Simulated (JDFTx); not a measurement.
HgS under changes of volume

One of the cells (21.736 Å³/atom); the others are scaled copies at fixed shape and fractional positions:

```
Hg S
1.0
     0.00000    2.79076    2.79076
     2.79076    0.00000    2.79076
     2.79076    2.79076    0.00000
Hg S
1 1
Cartesian
  0.0000 0.0000 0.0000
  2.7908 2.7908 2.7908
```

Measurements of this composition are mostly on another form, of space group No. 152.

```yaml
Program: JDFTx 1.7.0 (patched build)
Functional: PBEsol
Potentials_or_basis: PseudoDojo-SR-PBEsol-0.4.1-standard with smoothed tails
Cutoff: 898 eV
Density_cutoff: 7184 eV
k_mesh: 8 × 8 × 8
Occupations: fermi-dirac, width 0.05 eV
Spin: no spin polarisation
```

```tsv
volume (Å³/atom)	energy over the lowest point (meV/atom)	pressure (GPa)
20.431	0.00	-0.9
20.866	4.56	-2.4
21.301	?	?
21.736	25.11	-5.0
22.170	40.16	-6.1
22.605	57.86	-7.0
23.040	77.87	-7.8
```

**Question.** What does the run at 21.301 Å³/atom give?

**Answer.** Energy over the lowest point 13.10 meV/atom; pressure -3.8 GPa.

Worked out: A Birch-Murnaghan fit of order 3 (a polynomial in V^(-2/3)) to the other rows has its minimum at 20.21 Å³/atom, just outside them, with B0 = V·E''(V) = 84 GPa and B' = 5.3. It gives 13.10 meV/atom at 21.301 Å³/atom, against the run's 13.10, and -dE/dV = -3.8 GPa, against -3.8.

Energies are extrapolated to zero smearing.

Cost: 7 timed runs behind this (PBEsol equation of state; inputs of 2 atoms) needed 70 to 73 s of wall time each (median 72 s), on one thread of Arm Neoverse V1. Launch command: `jdftx -c 1 -i HgS.in -o HgS.out`. The hosts were shared with other jobs.
